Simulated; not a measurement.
# SnAu (Yuanjiangite) (P6_3/mmc): notebook, part 2 of 2

The steps go on from the part before.

### Step 3. Relaxation of cell and atoms, PBE+D4

Contents of input.yaml:

```yaml
crystal:
  lattice:
    - [4.314, 0.0, 0.0]
    - [-2.157, 3.7360335919, 0.0]
    - [0.0, 0.0, 5.512]
  atoms:
    - { symbol: Au, position: [0.0, 0.0, 0.5] }
    - { symbol: Au, position: [0.0, 0.0, 0.0] }
    - { symbol: Sn, position: [0.6666666667, 0.3333333333, 0.75] }
    - { symbol: Sn, position: [0.3333333333, 0.6666666667, 0.25] }
hamiltonian:
  xc: pbe
  pseudopotentials: { kind: paw }
  dispersion: d4
kpoints:
  mp_grid: { grid: [7, 7, 5] }
scf:
  occupations: { method: fermi_dirac, width: 0.05 }
output:
  forces: true
  stress: true
  write_density: true
  write_potential: true
  elf: true
  volumetric_format: npy
relax:
  f_tol: 0.01
  max_steps: 40
  cell: { stress_tol: 0.05 }
```

Potentials or basis: built-in PAW.

Launch:

```bash
> dft run input.yaml --threads 2 --pin off --max-ram 5632MiB --backend cpu --events-out ev --progress --plain --runs-dir out
```

Run time: 13 s. Hardware: 2 threads of Intel Xeon Platinum 8259CL at 2.50GHz (Skylake/Cascade Lake), shared host; peak memory 0.5 GiB.

The run converged. Its results:

```
Free energy                            : -38349.7876 eV
Relaxed volume                         : 22.95 Å³/atom
Relaxed cell                           : a = 4.344 Å, b = 4.344 Å, c = 5.618 Å, α = 90.00°, β = 90.00°, γ = 120.00°
Space group after relaxing (to 0.05 Å) : P6_3/mmc (No. 194)
Energy gained by relaxing              : 7.6 meV/atom
Ionic steps                            : 4
Pressure after relaxing                : 0.0 GPa
Band gap on the k mesh                 : none (metal or under the smearing width)
```

Step by step:
```csv
step,energy change (eV),largest force (eV/Å),volume (Å³)
1,0.0000,0.0000,88.84
2,-0.0295,0.0000,91.76
3,-0.0295,0.0000,91.80
4,-0.0306,0.0000,91.80
```

Final structure:
```xyz
4
Lattice="4.3439 0.0000 0.0000 -2.1719 3.7619 0.0000 0.0000 0.0000 5.6176" Properties=species:S:1:pos:R:3 pbc="T T T"
Au    0.0000    0.0000    2.8088
Au    0.0000    0.0000    0.0000
Sn    2.1719    1.2540    4.2132
Sn    0.0000    2.5079    1.4044
```

Levels at points of the mesh, in eV from the Fermi level:
```
           k point  band 31  band 32  band 33  band 34  band 35  band 36
(0.00, 0.00, 0.00)    -0.92     1.04     1.04     3.03     3.05     3.41
```

Caveat: the plane-wave basis is chosen anew once the cell has moved, so the energies of steps on either side of that aren't comparable; pairwise dispersion overbinds metals, which lowers pressure and volume. Zero-point motion and thermal expansion aren't in these numbers.

### Step 4. Relaxation of cell and atoms, PBEsol+D3(BJ)

input.yaml, as its differences from that of step 3:

```diff
@@ -11,5 +11,5 @@
 hamiltonian:
-  xc: pbe
+  xc: pbesol
   pseudopotentials: { kind: paw }
-  dispersion: d4
+  dispersion: d3bj
 kpoints:
```

Launch:

```bash
> dft run input.yaml --threads 2 --pin off --max-ram 5632MiB --backend cpu --events-out ev --progress --plain --runs-dir out
```

Run time: 11 s. Hardware: 2 threads of Intel Xeon Platinum 8259CL at 2.50GHz (Skylake/Cascade Lake), shared host; peak memory 0.49 GiB.

It converged, with:

| Property | Result |
| --- | --- |
| Free energy | -37916.4768 eV |
| Relaxed volume | 21.72 Å³/atom |
| Relaxed cell | a = 4.266 Å, b = 4.266 Å, c = 5.512 Å, α = 90.00°, β = 90.00°, γ = 120.00° |
| Space group after relaxing (to 0.05 Å) | P6_3/mmc (No. 194) |
| Energy gained by relaxing | 3.6 meV/atom |
| Ionic steps | 4 |
| Pressure after relaxing | 0.0 GPa |
| Band gap on the k mesh | none (metal or under the smearing width) |

Step by step:
| step | energy change (eV) | largest force (eV/Å) | volume (Å³) |
| --- | --- | --- | --- |
| 1 | 0.0000 | 0.0000 | 88.84 |
| 2 | -0.0149 | 0.0000 | 87.02 |
| 3 | -0.0150 | 0.0000 | 86.87 |
| 4 | -0.0143 | 0.0000 | 86.87 |

Final structure:
```
CELL_PARAMETERS angstrom
4.26591 0.00000 0.00000
-2.13296 3.69439 0.00000
0.00000 0.00000 5.51210
ATOMIC_POSITIONS crystal
Au 0.00000 0.00000 0.50000
Au 0.00000 0.00000 0.00000
Sn 0.66667 0.33333 0.75000
Sn 0.33333 0.66667 0.25000
```

Levels at points of the mesh, in eV from the Fermi level:
```tsv
k point	band 31	band 32	band 33	band 34	band 35	band 36
(0.00, 0.00, 0.00)	-0.88	0.97	0.97	3.00	3.42	3.57
```

Caveat: the plane-wave basis is chosen anew once the cell has moved, so the energies of steps on either side of that aren't comparable; pairwise dispersion overbinds metals, which lowers pressure and volume; the PAW data sets come from PBE, with cores solved anew for the run's functional, which leaves a small shift of forces and pressure.

### Step 5. Single point, PBE

Contents of input.yaml:

```yaml
crystal:
  lattice:
    - [4.314, 0.0, 0.0]
    - [-2.157, 3.7360335919, 0.0]
    - [0.0, 0.0, 5.512]
  atoms:
    - { symbol: Au, position: [0.0, 0.0, 0.5] }
    - { symbol: Au, position: [0.0, 0.0, 0.0] }
    - { symbol: Sn, position: [0.6666666667, 0.3333333333, 0.75] }
    - { symbol: Sn, position: [0.3333333333, 0.6666666667, 0.25] }
hamiltonian:
  xc: pbe
  pseudopotentials: { kind: paw }
kpoints:
  mp_grid: { grid: [7, 7, 5] }
scf:
  occupations: { method: gaussian, width: 0.013 }
output:
  forces: true
  stress: true
  eigenvalues: true
```

Launch:

```bash
> dft run input.yaml --threads 2 --pin off --max-ram 5632MiB --backend cpu --events-out ev --progress --plain --runs-dir out
```

Wall time 2.2 s (2 threads of Intel Xeon Platinum 8259CL at 2.50GHz (Skylake/Cascade Lake), shared host); peak memory 0.46 GiB.

It converged, with:

```
Free energy            : -38347.6816 eV
Pressure               : 6.6 GPa
Band gap on the k mesh : none (metal or under the smearing width)
```

Stress tensor (GPa, compression positive):
```
5.90 0.00 0.00
0.00 5.90 0.00
0.00 0.00 7.97
```

Levels at points of the mesh, in eV from the Fermi level:
```csv
k point,band 30,band 31,band 32,band 33,band 34,band 35,band 36,band 37
"(0.00, 0.00, 0.00)",-3.73,-0.77,0.97,0.97,3.00,3.20,3.46,3.46
```

### Step 6. Summary

| task | level | cell | smearing | gap on the mesh (eV) | pressure (GPa) | relaxed volume (Å³/atom) |
| --- | --- | --- | --- | --- | --- | --- |
| relaxation of cell and atoms | PBE+D3(BJ) | relaxed | fermi-dirac 0.05 eV | - | 0.0 | 22.91 |
| relaxation of cell and atoms | PBE+D4 | relaxed | fermi-dirac 0.05 eV | none | 0.0 | 22.95 |
| relaxation of cell and atoms | PBEsol+D3(BJ) | relaxed | fermi-dirac 0.05 eV | none | 0.0 | 21.72 |
| single point | PBE | as given | gaussian 0.013 eV | none | 6.6 | - |

Alike in all rows: potentials or basis built-in PAW; no spin polarisation; k mesh 7 × 7 × 5; cutoff (eV) 420.

Caveats: the plane-wave basis is chosen anew once the cell has moved, so the energies of steps on either side of that aren't comparable (some runs); pairwise dispersion overbinds metals, which lowers pressure and volume (some runs); the PAW data sets come from PBE, with cores solved anew for the run's functional, which leaves a small shift of forces and pressure (some runs).

Absolute energies hang on the potentials; compare differences alone.
